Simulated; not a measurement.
TaC: the effect of screening

TaC:

```
Ta C
1.0
     0.00000    2.22300    2.22300
     2.22300    0.00000    2.22300
     2.22300    2.22300    0.00000
Ta C
1 1
Direct
  0.00000 0.00000 0.00000
  0.50000 0.50000 0.50000
```

Alike in all runs:

* Program: an electronic-structure code
* Task: single point
* Functional: HSE06 form with a typed share of exact exchange
* Potentials or basis: built-in PAW
* Cutoff: 420 eV (not typed: the program's choice for these potentials)
* k mesh: 5 × 5 × 5
* Occupations: fermi-dirac, width 0.05 eV
* Spin: no spin polarisation
* Screening (1/Å): 0.6
* Share of exact exchange: 0.25

Task: One run gave: pressure 1.1 GPa. Which screening did it use?
A. 0.15
B. 0.4
C. 0.6
D. 0.1
E. 0.3

Result: E.

```csv
screening,pressure (GPa)
0.1,0.2
0.15,0.3
0.2,0.5
0.3,1.1
0.4,1.7
0.6,3.0
```

Caveats: all runs use coarse meshes; the PAW data sets come from PBE, with cores solved anew for the run's functional, which leaves a small shift of forces and pressure; the thresholds are loose for stress.

Timing: 6 timed runs behind this (inputs of 2 atoms) took 7.7 to 7.8 s of wall time each (median 7.7 s), on 2 threads of Arm Neoverse V1. The hosts were shared with other jobs. The program was a development build.
